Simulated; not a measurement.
# Bi2Te2S (P-1): phonons with PBE

Aim: the phonons of Bi2Te2S with PBE.

Everything below comes from runs of the program. Logs are shortened: lines on timing, memory, paths and dates and some standing lists are left out, and cuts for length are marked.

## 1. The crystal as given

The typed cell holds 5 atoms: a = 4.442 Å, b = 4.445 Å, c = 9.558 Å, α = 79.97°, β = 78.40°, γ = 89.96°.

The cell comes from a database or a generator and needn't be the stable form of this composition.

## 2. Phonons, PBE

The input, input.yaml:

```yaml
crystal:
  lattice:
    - [4.4422369912, 0.0, 0.0]
    - [0.0034453553, 4.4452010374, 0.0]
    - [1.9218398552, 1.6632406048, 9.2135802895]
  atoms:
    - { symbol: Bi, position: [0.135886, 0.110745, 0.724682] }
    - { symbol: Bi, position: [0.864114, 0.889255, 0.275318] }
    - { symbol: Te, position: [0.322784, 0.330248, 0.352136] }
    - { symbol: Te, position: [0.677216, 0.669752, 0.647864] }
    - { symbol: S, position: [0.0, 0.0, 0.0] }
hamiltonian:
  xc: pbe
  pseudopotentials: { kind: paw }
kpoints:
  mp_grid: { grid: [6, 6, 4] }
scf:
  occupations: { method: fermi_dirac, width: 0.05 }
phonons:
  method: dfpt
```

Potentials or basis: built-in PAW.

Launch:

```
$ dft run input.yaml --threads 2 --pin off --max-ram 5632MiB --backend cpu --events-out ev --progress --plain --runs-dir out
```

Output:

```text
Warning: RAYON_NUM_THREADS=2 ignored (pool sized by the plan → 2); use --threads N
Engine: dft, aarch64-unknown-linux-gnu
Pseudopotentials: kind: paw
Pseudopotential: Bi, paw, valence charge 15, recommended cutoff 420 eV (normal), Bi.paw
Pseudopotential: Te, paw, valence charge 16, recommended cutoff 420 eV (normal), Te.paw
Pseudopotential: S, paw, valence charge 6, recommended cutoff 420 eV (normal), S.paw
Functional definition: PBE
  parameter kappa = 0.804
  parameter beta = 0.06672455060314922
  exchange = pbe_x(kappa = kappa, mu = beta*pi^2/3)
  correlation = pbe_c(beta = beta)
Crystal: 5 atoms, lattice volume = 181.937 Å³
Basis set: ecut = 420 eV, 3581 PW (Γ), exchange–correlation on 60×60×128 points (8 copies of the dense FFT grid, shifted against one another)
Bands: 41, of which v1, the nominal top of the filled ones, is band 34 counted from 1 (33 counted from 0)
Symmetry: 2 space group operations
k-points: 76 of 144 (irreducible under 1 space group operation, time reversal used)
Non-local potential: Bi, projectors of the file, l = 0: 2, l = 1: 2, l = 2: 2, l = 3: 2
Non-local potential: Te, projectors of the file, l = 0: 2, l = 1: 2, l = 2: 2, l = 3: 2
Non-local potential: S, projectors of the file, l = 0: 2, l = 1: 2, l = 2: 2
PAW form: soft (Blöchl's): semilocal exchange-correlation on the pseudo side does not see the compensation charge
PAW one-centre angular grid: Bi, 590 points (default); XC on 64 Gauss nodes
PAW one-centre angular grid: Te, 590 points (default); XC on 64 Gauss nodes
PAW one-centre angular grid: S, 110 points (default); XC on 64 Gauss nodes
Initial density: superposition of atomic densities (neutral atoms: chi_scale 0, normalization atom), corrected by the library's trained network
Initial wavefunctions: pseudopotential atomic-orbital guess
Functional: x = pbe(κ = 0.804, μ = 0.2195149727645171), c = pbe(β = 0.06672455060314922)
SCF iter   1: F=—  HF=-39655.429770 eV  |F-HF|=—  |Δ(HF+E_count)|=         —  Δρ=1.86e-3  dr2=2.13e-2  ethr=1.77e-3  ⟨swp⟩=8.7  Hψ=14157  notcnv=0  defer=1
preconditioner: auto → Resta (q_TF=auto, 2.316 Å⁻¹)  ε∞=4.1  [insulator: Δε(μ)=0.125 eV  Ē_g=8.208 eV  σ=0.050 eV  W_gap=0.53  n_scr=42 (ndim 8)  ℏωp=14.6 eV  f_vac=0.112  D(μ)=0.30/eV (n_scr^D=0)  ε∞_Penn≈4.1]
SCF iter   2: F=—  HF=-39655.425344 eV  |F-HF|=—  |Δ(HF+E_count)|=   4.43e-3  Δρ=8.34e-4  dr2=1.77e-3  ethr=3.14e-5  ⟨swp⟩=2.8  Hψ=6039  notcnv=0  defer=32
SCF iter   3: F=—  HF=-39655.425384 eV  |F-HF|=—  |Δ(HF+E_count)|=   3.96e-5  Δρ=4.45e-4  dr2=4.68e-4  ethr=2.60e-6  ⟨swp⟩=2.0  Hψ=3679  notcnv=0  defer=32
SCF iter   4: F=—  HF=-39655.425556 eV  |F-HF|=—  |Δ(HF+E_count)|=   1.72e-4  Δρ=1.57e-4  dr2=6.64e-5  ethr=6.88e-7  ⟨swp⟩=2.2  Hψ=4354  notcnv=0  defer=32
SCF iter   5: F=—  HF=-39655.425576 eV  |F-HF|=—  |Δ(HF+E_count)|=   2.06e-5  Δρ=3.59e-5  dr2=3.90e-6  ethr=9.77e-8  ⟨swp⟩=2.2  Hψ=4468  notcnv=0  defer=32
SCF iter   6: F=—  HF=-39655.425570 eV  |F-HF|=—  |Δ(HF+E_count)|=   6.06e-6  Δρ=9.16e-6  dr2=2.36e-7  ethr=5.73e-9  ⟨swp⟩=2.0  Hψ=4288  notcnv=0  defer=32
SCF iter   7: F=—  HF=-39655.425571 eV  |F-HF|=—  |Δ(HF+E_count)|=   3.06e-7  Δρ=2.98e-6  dr2=3.71e-8  ethr=3.47e-10  ⟨swp⟩=2.0  Hψ=4814  notcnv=0  defer=32
SCF iter   8: F=—  HF=-39655.425571 eV  |F-HF|=—  |Δ(HF+E_count)|=   4.46e-8  Δρ=9.66e-7  dr2=4.01e-9  ethr=5.45e-11  ⟨swp⟩=2.9  Hψ=5266  notcnv=0  defer=32
SCF iter   9: F=—  HF=-39655.425571 eV  |F-HF|=—  |Δ(HF+E_count)|=   8.63e-9  Δρ=4.59e-7  dr2=7.51e-10  ethr=5.90e-12  ⟨swp⟩=2.6  Hψ=6002  notcnv=0  defer=32
SCF iter  10: F=—  HF=-39655.425571 eV  |F-HF|=—  |Δ(HF+E_count)|=   1.30e-9  Δρ=1.48e-7  dr2=5.61e-11  ethr=1.10e-12  ⟨swp⟩=2.1  Hψ=5615  notcnv=0  defer=32
SCF iter  11: F=-39655.425571 eV  HF=-39655.425571 eV  |F-HF|=1.46e-11  |Δ(HF+E_count)|=  1.02e-10  Δρ=3.39e-8  dr2=4.91e-12  ethr=1.00e-12  ⟨swp⟩=12.1  Hψ=17212  notcnv=0
SCF 1 converged in 11 iterations: F = -39655.425571 eV  dr2 = 4.91e-12
DFPT response loops at Γ: preconditioner auto → Kerker (q_TF=auto, 2.316 Å⁻¹) (partly filled bands, converged f_vac=0.112); β = 1.00, the filter's whole step (`scf.mixing.beta` (0.50) is not read by the response loops under this deck's `scf.mixing.preconditioner`; to damp them name `kerker` or `kerker_dos`, under which they read `scf.mixing.beta`, and type it under 1.00, their step now; both keys bind the ground state too); Broyden in place of MSR1
SCF converged after 11 iterations
Free energy (F): -39655.425571 eV
Harris-Foulkes:  -39655.425571 eV  (|F-HF|=1.46e-11)
Internal energy: -39655.422696 eV  (E = F + TS)
E sigma→0 (E₀):  -39655.424134 eV
Entropy (-TS):   -0.002874 eV (-0.575 meV/atom)
Fermi energy:    6.571006 eV
--- Per-component energies (eV) ---
  E_band       = -889.547177
  E_kinetic    = 1066.978303
  E_local      = -7325.482905  (includes V_loc(G=0)·N_el)
  E_nonlocal   = 531.325037
  E_hartree    = 3378.616966
  E_xc         = -646.932970
  E_vxc        = -581.945854  (∫ρ·V_xc dr)
  E_paw        = -31251.174301  (= ΣΔE_a)
  E_vpaw       = -1337.654337  (= ΣTr[D̂ρ^β])
  E_aug_tail   = -0.001251  (compensation charges beyond the density's cutoff)
  E_ewald      = -5408.751575
  E_smearing   = -0.002874  (= −TS)
  E_closure    = -0.000000  (closes the sum)
  Σ components = -39655.425571   (vs F -39655.425571, Δ=0.00e0)
--- Band table (eV; the first three rows and the last of 76) ---
  k-point 0: bands = ["-29.8255", "-29.8244", "-29.8214", "-29.8208", "-29.7402", "-29.7386", "-29.7356", "-29.7341", "-29.7129", "-29.7121", "-16.6390", "-16.6301", "-16.6122", "-16.6120", "-16.6035", "-16.6033", "-16.5855", "-16.5852", "-16.5830", "-16.5825", "-6.5961", "-5.5488", "-4.7468", "-2.3734", "-1.1938", "3.0243", "3.5531", "3.6498", "3.7480", "4.1284", "4.1521", "5.9823", "6.0317", "6.4958", "9.3298", "9.5972", "9.6183", "9.7296", "10.0697", "10.3832", "10.5606"]
  k-point 1: bands = ["-29.8255", "-29.8244", "-29.8214", "-29.8208", "-29.7402", "-29.7386", "-29.7356", "-29.7341", "-29.7129", "-29.7121", "-16.6397", "-16.6294", "-16.6122", "-16.6120", "-16.6035", "-16.6033", "-16.5859", "-16.5849", "-16.5833", "-16.5822", "-6.5130", "-5.8323", "-4.4470", "-2.3408", "-1.4328", "2.8164", "3.5806", "3.6266", "4.2191", "4.2521", "4.3260", "5.9300", "5.9534", "6.4152", "8.2344", "9.3405", "9.5991", "9.8150", "10.2139", "10.2862", "11.2328"]
  k-point 2: bands = ["-29.8255", "-29.8244", "-29.8214", "-29.8208", "-29.7402", "-29.7386", "-29.7356", "-29.7341", "-29.7129", "-29.7121", "-16.6403", "-16.6288", "-16.6122", "-16.6120", "-16.6035", "-16.6033", "-16.5861", "-16.5847", "-16.5835", "-16.5820", "-6.3430", "-6.1328", "-4.2033", "-2.2750", "-1.7106", "2.7314", "3.5339", "3.5819", "4.3339", "4.3614", "5.0493", "5.8698", "5.8829", "6.3340", "7.1916", "9.2973", "9.5752", "10.0309", "10.1272", "10.3229", "11.3691"]
  k-point 75: bands = ["-29.8254", "-29.8254", "-29.8197", "-29.8196", "-29.7403", "-29.7391", "-29.7354", "-29.7343", "-29.7120", "-29.7120", "-16.6319", "-16.6223", "-16.6166", "-16.6158", "-16.5963", "-16.5962", "-16.5882", "-16.5874", "-16.5862", "-16.5841", "-5.8555", "-4.3834", "-3.7154", "-3.5395", "-2.6144", "1.7795", "1.8545", "2.4668", "2.6205", "2.9367", "5.0360", "5.2223", "5.4025", "5.8067", "8.3694", "8.9655", "9.7504", "10.1405", "11.0139", "11.4058", "12.9739"]
--- Phonons (Γ-DFPT): 9 representative perturbations + reference, on 76 of 144 k-points (Σ response iterations 30) ---
  k mesh reduced under 1 symmetry operation, with k and −k counted as one. Each operation leaves every solved perturbation unchanged. A smaller set is not used because it would not reduce the number of displacements times k-points to solve
  ASR residual: 5.444e-5 → 0.000e0 eV/Å²; symmetrization residual: 1.389e-5 eV/Å²
  ASR residual per site (eV/Å²): 5.44e-5 5.44e-5 3.56e-5 3.56e-5 5.17e-5
  Γ frequencies (cm⁻¹): -71.30 -70.79 -18.53 0.00 0.00 0.00 20.35 24.13 34.23 52.42 63.80 72.52 81.74 112.12 287.07
  non-analytic LO–TO correction: not included (Born effective charges unavailable; polar crystals: no LO–TO splitting at Γ)
```

It took 5 min on 2 threads of Arm Neoverse V1, shared host; peak memory 2.1 GiB.

What came out:

| Property | Result |
| --- | --- |
| Free energy | -39655.4256 eV |
| Band gap on the k mesh | 0.12 eV, indirect (least direct gap 0.43 eV) |
| Highest phonon frequency at Γ, LO-TO splitting left out | 287 cm⁻¹ |
| Most unstable mode | 71i cm⁻¹ |

Phonon frequencies in cm⁻¹ (negative: imaginary):
```tsv
q point	frequencies
(0.000, 0.000, 0.000)	-71 -71 -19 0 0 0 20 24 34 52 64 73 82 112 287
```

Caveat: some modes are imaginary; spin-orbit coupling is left out, which as a rule narrows the gap of such compounds by several tenths of an eV.
